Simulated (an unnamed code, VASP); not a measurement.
# Cross-check of ZnS (Sphalerite) between VASP and the unnamed code

Aim: how closely do two programs agree when they are given the same cell, functional and k mesh? The cell is a member of a volume series, scaled by 0.985 from a relaxed one, so a pressure remains. Other levels of theory on this material are compared in a session of their own.

Program: the unnamed code. Level of theory: plane waves, with VASP 6.6.1 beside it; single point at LDA, single point at r2SCAN and single point at r2SCAN with rVV10. Results are calculated unless marked as measured.

### Step 1. Set-up

It takes space group F-43m (No. 216, cubic). Conventional cell: a = 5.272 Å, b = 5.272 Å, c = 5.272 Å, α = 90.00°, β = 90.00°, γ = 90.00°. Nearest to Zn lie 4 S at 2.28 Å. Nearest to S lie 4 Zn at 2.28 Å. Farther neighbours and most contacts between anions are not listed.

Coordinates:

```cif
data_structure
_symmetry_space_group_name_H-M 'P 1'
_symmetry_Int_Tables_number 1
_cell_length_a 3.7280
_cell_length_b 3.7280
_cell_length_c 3.7280
_cell_angle_alpha 60.000
_cell_angle_beta 60.000
_cell_angle_gamma 60.000
_cell_volume 36.64
loop_
_atom_site_label
_atom_site_type_symbol
_atom_site_fract_x
_atom_site_fract_y
_atom_site_fract_z
_atom_site_occupancy
Zn1 Zn 0.00000 0.00000 0.00000 1
S2 S 0.75000 0.75000 0.75000 1
```

### Step 2. The unnamed code: single point, LDA, volume scaled by 0.985

The unnamed code runs on its default PAW (the set named soft_2) files.

With cell and atoms fixed, the geometry can't cause a difference; cores, projectors, grids and the points listed under the comparison can.

input.yaml reads:

```yaml
crystal:
  lattice:
    - [0.0, 2.63606425, 2.63606425]
    - [2.63606425, 0.0, 2.63606425]
    - [2.63606425, 2.63606425, 0.0]
  atoms:
    - { symbol: Zn, position: [0.0, 0.0, 0.0] }
    - { symbol: S, position: [0.75, 0.75, 0.75] }
hamiltonian:
  xc: lda
  pseudopotentials: { kind: paw }
kpoints:
  mp_grid: { grid: [8, 8, 8] }
scf:
  occupations: { method: gaussian, width: 0.03 }
  n_extra_bands: 4
output:
  forces: true
  stress: true
  eigenvalues: true
```

Run with:

```
$ dft run input.yaml --threads 2 --pin off --max-ram 4608MiB --backend cpu --events-out ev --progress --plain --runs-dir out
```

Numbers of over 12 decimals in the logs are rounded to 6 here.

The log of the run:

```text
scf.n_extra_bands = 4 over 9 filled bands (N_el = 18.0): the run solves 13 bands
Engine: dft, x86_64-unknown-linux-gnu
Pseudopotentials: kind: paw
Pseudopotential: Zn, paw, valence charge 12, recommended cutoff 420 eV (normal), Zn.paw
Pseudopotential: S, paw, valence charge 6, recommended cutoff 420 eV (normal), S.paw
Functional definition: SPW92
  exchange = slater_x
  correlation = pw_c
Crystal: 2 atoms, lattice volume = 36.635 Å³
Basis set: ecut = 420 eV, 725 PW (Γ)
Bands: 13, of which v1, the nominal top of the filled ones, is band 9 counted from 1 (8 counted from 0)
Symmetry: 24 space group operations
Space group: F-43m (ITA 216), of the structure as read, at distance tolerance 3.3e-5 Å
k-points: 29 of 512 (time reversal used)
Non-local potential: Zn, projectors of the file, l = 0: 2, l = 1: 2, l = 2: 3, l = 3: 1
Non-local potential: S, projectors of the file, l = 0: 2, l = 1: 2, l = 2: 2
PAW form: soft (Blöchl's): semilocal exchange-correlation on the pseudo side does not see the compensation charge
PAW frozen core: Zn, regenerated for the run's functional, and the local potential with it (the file was generated under x = pbe(κ = 0.804, μ = 0.219515), c = pbe(β = 0.066725))
PAW frozen core: S, regenerated for the run's functional, and the local potential with it (the file was generated under x = pbe(κ = 0.804, μ = 0.219515), c = pbe(β = 0.066725))
PAW one-centre angular grid: Zn, 590 points (default); XC on 64 Gauss nodes
PAW one-centre angular grid: S, 110 points (default); XC on 64 Gauss nodes
Initial density: superposition of atomic densities (neutral atoms: chi_scale 0, normalization atom), corrected by the library's trained network
Initial wavefunctions: pseudopotential atomic-orbital guess
Functional: x = slater, c = lda
SCF iter   1: F=—  HF=-4117.442649 eV  |F-HF|=—  |Δ(HF+E_count)|=         —  Δρ=7.12e-3  dr2=1.62e-2  ethr=1.77e-3  ⟨swp⟩=5.7  Hψ=2262  notcnv=0
preconditioner: auto → none  [insulator: Δε(μ)=2.124 eV  Ē_g=12.496 eV  σ=0.030 eV  W_gap=1.00  n_scr=14 (ndim 8)  ℏωp=26.0 eV  f_vac=0.016  D(μ)=0.00/eV (n_scr^D=0)  ε∞_Penn≈5.3]
SCF iter   2: F=—  HF=-4117.437378 eV  |F-HF|=—  |Δ(HF+E_count)|=   5.27e-3  Δρ=2.33e-3  dr2=9.54e-4  ethr=9.01e-5  ⟨swp⟩=3.0  Hψ=975  notcnv=0
SCF iter   3: F=—  HF=-4117.437110 eV  |F-HF|=—  |Δ(HF+E_count)|=   2.69e-4  Δρ=1.22e-3  dr2=2.37e-4  ethr=5.30e-6  ⟨swp⟩=2.6  Hψ=663  notcnv=0
SCF iter   4: F=—  HF=-4117.437097 eV  |F-HF|=—  |Δ(HF+E_count)|=   1.31e-5  Δρ=5.79e-4  dr2=9.31e-5  ethr=1.32e-6  ⟨swp⟩=2.0  Hψ=609  notcnv=0
SCF iter   5: F=—  HF=-4117.437047 eV  |F-HF|=—  |Δ(HF+E_count)|=   5.00e-5  Δρ=3.27e-5  dr2=4.17e-7  ethr=5.17e-7  ⟨swp⟩=2.0  Hψ=609  notcnv=0
SCF iter   6: F=-4117.437047 eV  HF=-4117.437047 eV  |F-HF|=8.95e-9  |Δ(HF+E_count)|=   1.57e-7  Δρ=8.33e-6  dr2=1.11e-8  ethr=5.56e-10  ⟨swp⟩=5.0  Hψ=1823  notcnv=0
SCF 1 converged in 6 iterations: F = -4117.437047 eV  dr2 = 1.11e-8
  greatest PAW one-centre occupation: 0.983 electrons in one spin orbital (limit 2), on the Zn atom at site 0 (counted from 0), in its partial waves of l = 2
SCF converged after 6 iterations
Free energy (F): -4117.437047 eV
Harris-Foulkes:  -4117.437047 eV  (|F-HF|=8.95e-9)
Internal energy: -4117.437047 eV  (E = F + TS)
E sigma→0 (E₀):  -4117.437047 eV
Fermi energy:    7.607207 eV
--- Per-component energies (eV) ---
  E_band       = 11.396790
  E_kinetic    = 240.673384
  E_local      = -1997.109967  (includes V_loc(G=0)·N_el)
  E_nonlocal   = 645.826018
  E_hartree    = 833.567123
  E_xc         = -232.848858
  E_vxc        = -142.628397  (∫ρ·V_xc dr)
  E_paw        = -2324.524710  (= ΣΔE_a)
  E_vpaw       = -402.501443  (= ΣTr[D̂ρ^β])
  E_aug_tail   = -0.000365  (compensation charges beyond the density's cutoff)
  E_ewald      = -1284.730010
  E_core_change = 1.710339  (= ΣΔE_core)
  E_smearing   = -0.000000  (= −TS)
  E_closure    = -0.000000  (closes the sum)
  Σ components = -4117.437047   (vs F -4117.437047, Δ=0.00e0)
--- Forces (eV/Å), atoms counted from 1 ---
  atom   1  Zn    -0.00000000    -0.00000000     0.00000000
  atom   2  S      0.00000000     0.00000000     0.00000000
  max |Σ_I F_I| component: 2.78e-17 eV/Å
--- Stress (GPa, compression-positive) ---
        1.246111       0.000000       0.000000
        0.000000       1.246111       0.000000
        0.000000       0.000000       1.246111
  P = ⅓ Tr σ = 1.2461 GPa (12.461 kbar)
--- Band table (eV; the first three rows and the last of 29) ---
  k-point 0: bands = [... 5 lower, 0.2753, 6.5126, 6.5126, 6.5126, 8.7014, 12.6694, 12.6694, 12.6694]
  k-point 1: bands = [... 5 lower, 0.2730, 5.3004, 6.3410, 6.3410, 9.5384, 12.6194, 12.9494, 12.9494]
  k-point 2: bands = [... 5 lower, 0.2765, 3.4257, 5.9725, 5.9725, 9.9823, 13.3454, 13.3454, 13.4223]
  k-point 28: bands = [... 5 lower, 0.7670, 1.4674, 3.3296, 3.4433, 12.0119, 12.7279, 14.3257, 14.4637]
```

The job ended after 0.76 s (2 threads of AMD EPYC 7B13 (Zen 3), shared host; peak memory 0.36 GiB).

The run ends at a pressure of 1.25 GPa.

### Step 3. VASP: single point, LDA, volume scaled by 0.985

The same cell, functional (in two slightly different forms), mesh and smearing now go to VASP, with its own data sets and cutoff.

Lines of VASP's logs that name or quote its potential files are left out.

The input asks for a relaxation, which ended at its first step since no free force or stress exceeded the threshold; so it serves as a single point.

INCAR reads:

```
SYSTEM = ZnS
PREC = Accurate
ENCUT = 450
EDIFF = 1E-06
NELM = 100
ISMEAR = 0
SIGMA = 0.03
LREAL = .FALSE.
ALGO = Normal
GGA = CA
NBANDS = 15
LORBIT = 11
LWAVE = .FALSE.
LCHARG = .FALSE.
KPAR = 4
IBRION = 2
NSW = 30
ISIF = 4
EDIFFG = -0.01
```

POSCAR reads:

```
ZnS
1.0
    0.0000000000      2.6360642518      2.6360642518
    2.6360642518      0.0000000000      2.6360642518
    2.6360642518      2.6360642518      0.0000000000
Zn S
1 1
Direct
    0.0000000000      0.0000000000      0.0000000000
    0.7500000000      0.7500000000      0.7500000000
```

KPOINTS reads:

```
Automatic mesh
0
Gamma
8 8 8
0 0 0
```

PAW data sets: Zn and S (LDA family, release 64).

Run with:

```
$ mpirun -np 4 vasp_std
```

The log of the run:

```text
[banner, memory and clock lines left out]
running    4 mpi-ranks, on    1 nodes
 distrk:  each k-point on    1 cores,    4 groups
 distr:  one band on    1 cores,    1 groups

 POSCAR found type information on POSCAR ZnS
 POSCAR found :  2 types and       2 ions
 LDA part: xc-table for (Slater(with rela. corr.)+CA(PZ))
 , standard interpolation
 POSCAR, INCAR and KPOINTS ok, starting setup
 FFT: planning ... GRIDC
 FFT: planning ... GRID_SOFT
 FFT: planning ... GRID
 WAVECAR not read
 entering main loop
       N       E                     dE             d eps       ncg     rms          rms(c)
DAV:   1     0.806319024090E+02    0.80632E+02   -0.82476E+03   870   0.131E+03
DAV:   2    -0.354001867782E+01   -0.84172E+02   -0.79306E+02   989   0.253E+02
DAV:   3    -0.859065665841E+01   -0.50506E+01   -0.50315E+01  1066   0.626E+01
DAV:   4    -0.864563933105E+01   -0.54983E-01   -0.54966E-01  1045   0.688E+00
DAV:   5    -0.864634552073E+01   -0.70619E-03   -0.70617E-03  1080   0.744E-01    0.789E+00
DAV:   6    -0.824120916809E+01    0.40514E+00   -0.81555E-01  1278   0.342E+01    0.603E+00
DAV:   7    -0.821081277847E+01    0.30396E-01   -0.25998E-01  1031   0.552E+00    0.284E+00
DAV:   8    -0.820462585567E+01    0.61869E-02   -0.60131E-03  1300   0.142E+00    0.652E-01
DAV:   9    -0.820404749316E+01    0.57836E-03   -0.12984E-03   954   0.276E-01    0.824E-02
DAV:  10    -0.820406239199E+01   -0.14899E-04   -0.95472E-05  1066   0.939E-02    0.300E-02
DAV:  11    -0.820405907823E+01    0.33138E-05   -0.12295E-05  1354   0.763E-02    0.588E-03
DAV:  12    -0.820405918181E+01   -0.10357E-06   -0.12694E-06   646   0.146E-02
   1 F= -.82040592E+01 E0= -.82040592E+01  d E =-.820406E+01
 curvature:   0.00 expect dE= 0.000E+00 dE for cont linesearch  0.000E+00
 trial: gam= 0.00000 g(F)=  0.243E-45 g(S)=  0.541E-33 ort = 0.000E+00 (trialstep = 0.100E+01)
 search vector abs. value=  0.100E-09
 reached required accuracy - stopping structural energy minimisation
```

Hardware: 4 MPI ranks of AMD EPYC 7R43 (Zen 3), shared host.

OUTCAR, selected parts (step 3):

```text
ion  position               nearest neighbor table
   1  0.000  0.000  0.000-   2 2.28   2 2.28   2 2.28   2 2.28
   2  0.750  0.750  0.750-   1 2.28   1 2.28   1 2.28   1 2.28

  LATTYP: Found a face centered cubic cell.
 ALAT       =     5.2721285036

 Subroutine GETGRP returns: Found 24 space group operations
 (whereof 24 operations were pure point group operations)

The static configuration has the point symmetry T_d .

 Found     29 irreducible k-points:

   k-points           NKPTS =     29   k-points in BZ     NKDIM =     29   number of bands    NBANDS=     15

   dimension x,y,z NGX =    28 NGY =   28 NGZ =   28
   dimension x,y,z NGXF=    56 NGYF=   56 NGZF=   56

   ENCUT  =  450.0 eV  33.07 Ry    5.75 a.u.   6.45  6.45  6.45*2*pi/ulx,y,z

   NELECT =      18.0000    total number of electrons

 k-points in reciprocal lattice and weights: Automatic mesh
   0.00000000  0.00000000  0.00000000       0.002
   0.12500000  0.00000000  0.00000000       0.016
   0.25000000  0.00000000  0.00000000       0.016
   0.37500000  0.00000000  0.00000000       0.016
   0.50000000  0.00000000  0.00000000       0.008
   0.12500000  0.12500000  0.00000000       0.012
   0.25000000  0.12500000  0.00000000       0.047
   0.37500000  0.12500000  0.00000000       0.047
   0.50000000  0.12500000  0.00000000       0.047
[...]
-0.37500000  0.50000000  0.12500000       0.023
  -0.25000000  0.50000000  0.25000000       0.012

 average (electrostatic) potential at core
       1 -36.9470       2 -88.6470

 E-fermi :   2.8493

 k-point     1 :       0.0000    0.0000    0.0000
  band No.  band energies     occupation
    ...
      5      -3.5958      2.00000
      6      -3.5958      2.00000
      7       2.6572      2.00000
      8       2.6572      2.00000
      9       2.6572      2.00000
     10       4.8814      0.00000
     11       8.8524      0.00000
     12       8.8524      0.00000
     13       8.8524      0.00000
     14      14.4988      0.00000
    ...

 k-point     2 :       0.1250    0.0000    0.0000
  band No.  band energies     occupation
    ...
      5      -3.5981      2.00000
      6      -3.5981      2.00000
      7       1.4475      2.00000
      8       2.4855      2.00000
      9       2.4855      2.00000
     10       5.7144      0.00000
     11       8.8018      0.00000
     12       9.1346      0.00000
     13       9.1346      0.00000
     14      13.8247      0.00000
    ...

 k-point     3 :       0.2500    0.0000    0.0000
  band No.  band energies     occupation
    ...
      5      -3.5946      2.00000
      6      -3.5946      2.00000
      7      -0.4288      2.00000
      8       2.1171      2.00000
      9       2.1171      2.00000
     10       6.1564      0.00000
     11       9.5328      0.00000
     12       9.5328      0.00000
     13       9.6053      0.00000
     14      13.6071      0.00000
    ...

  Total        0.3180505      0.3180505      0.3180505      0.0000000      0.0000000      0.0000000
  in kB       13.9094084     13.9094084     13.9094084      0.0000000      0.0000000      0.0000000
  external PRESSURE =      13.9094084 kB  Pullay stress =       0.0000000 kB

  energy-cutoff  :      450.00
  volume of cell :       36.64
      direct lattice vectors                 reciprocal lattice vectors
     0.000000000  2.636064252  2.636064252    -0.189676712  0.189676712  0.189676712
     2.636064252  0.000000000  2.636064252     0.189676712 -0.189676712  0.189676712
     2.636064252  2.636064252  0.000000000     0.189676712  0.189676712 -0.189676712

 POSITION                                       TOTAL-FORCE (eV/Angst)
 -----------------------------------------------------------------------------------
      0.00000      0.00000      0.00000         0.000000      0.000000      0.000000
      3.95410      3.95410      3.95410        -0.000000     -0.000000     -0.000000
 -----------------------------------------------------------------------------------
    total drift:                               -0.000001     -0.000001     -0.000001

  FREE ENERGIE OF THE ION-ELECTRON SYSTEM (eV)
  ---------------------------------------------------
  free  energy   TOTEN  =        -8.2040591818 eV

  energy  without entropy=       -8.2040591818  energy(sigma->0) =       -8.20405918

 reached required accuracy - stopping structural energy minimisation

 total charge
# of ion       s       p       d       tot
------------------------------------------
    1        0.555   0.555   9.807  10.916
    2        1.312   2.451   0.000   3.763
--------------------------------------------------
tot          1.867   3.006   9.807  14.679

[... 3 further parts left out ...]
```

CONTCAR:

```
ZnS
   1.00000000000000
     0.0000000000000000    2.6360642518000001    2.6360642518000001
     2.6360642518000001    0.0000000000000000    2.6360642518000001
     2.6360642518000001    2.6360642518000001    0.0000000000000000
  Zn              S
     1     1
Direct
     0.0000000000000000    0.0000000000000000    0.0000000000000000
     0.7500000000000000    0.7500000000000000    0.7500000000000000
```

### Step 4. Comparison

Known differences besides the potentials themselves: the two LDA forms differ slightly; the cutoff is 420 eV in the unnamed code and 450 eV in VASP; VASP's log shows a relativistic correction to its local exchange, the unnamed code's none. Total energies have different zeros and are not compared.

Both answers:

| quantity | unnamed code | VASP | difference |
| --- | --- | --- | --- |
| pressure (GPa) | 1.25 | 1.39 | -0.14 |
| pressure without the unnamed code's Pulay correction (GPa) | 1.18 | 1.39 | -0.21 |
| gap on the k mesh (eV) | 2.189 | 2.224 | -0.035 |

A gap on the mesh is an upper bound, since the band edges may lie between its points. The unnamed code's pressure holds a Pulay correction of 0.06 GPa; VASP's holds none.

### Step 5. The unnamed code: single point, r2SCAN, volume scaled by 1.015

A single point gives forces, pressure and levels at one fixed geometry, so differences don't come from the geometry; what else differs is listed under the comparison. The cell compared in this pair holds 39.65 Å³, against 36.64 Å³ for the pair before.

The cell is a member of a volume series, scaled by 1.015 from a relaxed one, so a pressure remains.

input.yaml, the sections that differ from step 2:

```yaml
crystal:
  lattice:
    - [0.0, 2.70651142, 2.70651142]
    - [2.70651142, 0.0, 2.70651142]
    - [2.70651142, 2.70651142, 0.0]
  atoms:
    - { symbol: Zn, position: [0.0, 0.0, 0.0] }
    - { symbol: S, position: [0.75, 0.75, 0.75] }
hamiltonian:
  xc: r2scan
  pseudopotentials: { kind: paw }
# kpoints, scf, output: as in step 2
```

Run with:

```
$ dft run input.yaml --threads 2 --pin off --max-ram 4608MiB --backend cpu --events-out ev --progress --plain --runs-dir out
```

The log of the run:

```text
[...]
Crystal: 2 atoms, lattice volume = 39.651 Å³
Basis set: ecut = 500 eV, 965 PW (Γ), exchange–correlation on 120×120×120 points (64 copies of the dense FFT grid, shifted against one another)
Bands: 13, of which v1, the nominal top of the filled ones, is band 9 counted from 1 (8 counted from 0)
Symmetry: 24 space group operations
[...]
--- Band table (eV; the first three rows and the last of 29) ---
  k-point 0: bands = [... 5 lower, -0.5020, 5.4436, 5.4436, 5.4436, 8.0855, 12.3194, 12.3194, 12.3194]
  k-point 1: bands = [... 5 lower, -0.5035, 4.3609, 5.2948, 5.2948, 8.8767, 12.2162, 12.5788, 12.5788]
  k-point 2: bands = [... 5 lower, -0.5002, 2.6060, 4.9687, 4.9687, 9.4267, 12.8703, 12.9451, 12.9451]
  k-point 28: bands = [... 5 lower, -0.1056, 0.8316, 2.6593, 2.6749, 11.4797, 12.0016, 13.8810, 14.1012]
[key lines of the parts left out:]
SCF converged after 6 iterations
Free energy (F): -4233.448590 eV
Fermi energy:    6.764722 eV
P = ⅓ Tr σ = -1.0146 GPa (-10.146 kbar)
```

The job ended after 1.9 s (2 threads; peak memory 0.48 GiB; 3.6 s of CPU time).

The run ends at a pressure of -1.01 GPa.

### Step 6. VASP: single point, r2SCAN, volume scaled by 1.015

The same cell, functional, mesh and smearing now go to VASP, with its own data sets and cutoff.

The input asks for a relaxation, which ended at its first step since no free force or stress exceeded the threshold; so it serves as a single point.

INCAR, as its differences from that of step 3:

```diff
@@ -9,3 +9,4 @@
 ALGO = Normal
-GGA = CA
+METAGGA = R2SCAN
+LASPH = .TRUE.
 NBANDS = 15
```

POSCAR reads:

```
ZnS
1.0
    0.0000000000      2.7065114186      2.7065114186
    2.7065114186      0.0000000000      2.7065114186
    2.7065114186      2.7065114186      0.0000000000
Zn S
1 1
Direct
    0.0000000000      0.0000000000      0.0000000000
    0.7500000000      0.7500000000      0.7500000000
```

KPOINTS is that of step 3.

PAW data sets: Zn and S (PBE family, release 64).

Run with:

```
$ mpirun -np 4 vasp_std
```

The log of the run:

```text
[banner, memory and clock lines left out]
running    4 mpi-ranks, on    1 nodes
[...]
|                                                                             |
|               ----> ADVICE to this user running VASP <----                  |
|                                                                             |
|     You enforced a specific xc type in the INCAR file but a different       |
|     [... a line on the potential file left out ...]
|     I HOPE YOU KNOW WHAT YOU ARE DOING!                                     |
|                                                                             |

 LDA part: xc-table for (None), standard interpolation
 POSCAR, INCAR and KPOINTS ok, starting setup
[...]
entering main loop
       N       E                     dE             d eps       ncg     rms          rms(c)
DAV:   1     0.706785078383E+02    0.70679E+02   -0.85223E+03   870   0.133E+03
DAV:   2    -0.166181467939E+02   -0.87297E+02   -0.83136E+02   982   0.254E+02
DAV:   3    -0.218868914441E+02   -0.52687E+01   -0.52497E+01  1080   0.653E+01
DAV:   4    -0.219385708785E+02   -0.51679E-01   -0.51669E-01  1024   0.674E+00
[...]
DAV:  13    -0.188628771783E+02   -0.29672E-05   -0.66167E-06  1129   0.597E-02    0.442E-03
DAV:  14    -0.188628797397E+02   -0.25613E-05   -0.17040E-06   754   0.106E-02    0.134E-03
DAV:  15    -0.188628799176E+02   -0.17798E-06   -0.52077E-08   491   0.192E-03
   1 F= -.18862880E+02 E0= -.18862880E+02  d E =-.188629E+02
[...]
reached required accuracy - stopping structural energy minimisation
```

From OUTCAR (step 6):

```text
  Total       -0.2699605     -0.2699605     -0.2699605      0.0000000      0.0000000      0.0000000
  in kB      -10.9081524    -10.9081524    -10.9081524      0.0000000      0.0000000      0.0000000
  external PRESSURE =     -10.9081524 kB  Pullay stress =       0.0000000 kB

 POSITION                                       TOTAL-FORCE (eV/Angst)
 -----------------------------------------------------------------------------------
      0.00000      0.00000      0.00000         0.000000     -0.000000     -0.000000
      4.05977      4.05977      4.05977        -0.000000      0.000000      0.000000
 -----------------------------------------------------------------------------------
    total drift:                               -0.000012     -0.000012     -0.000012

  FREE ENERGIE OF THE ION-ELECTRON SYSTEM (eV)
  ---------------------------------------------------
  free  energy   TOTEN  =       -18.8628799176 eV

  energy  without entropy=      -18.8628799176  energy(sigma->0) =      -18.86287992

[... 2 parts as in an earlier step ...]

[... 2 further parts left out ...]
[key lines of the parts left out:]
E-fermi :   1.9809
```

(Continued in part 2 of 2.)

[Lines on the potential files, build, host, timing and source positions are cut from VASP's logs without a mark.]

[Logs are printed without paths, hosts, clocks, repeated set-up lines and the standing remarks that a program may print on its own settings, such as how far it seeks lower states.]

[Hosts, paths, dates, database ids (printed as entryN), source tags and the programs' standing remarks are cut or masked in the printed files.]
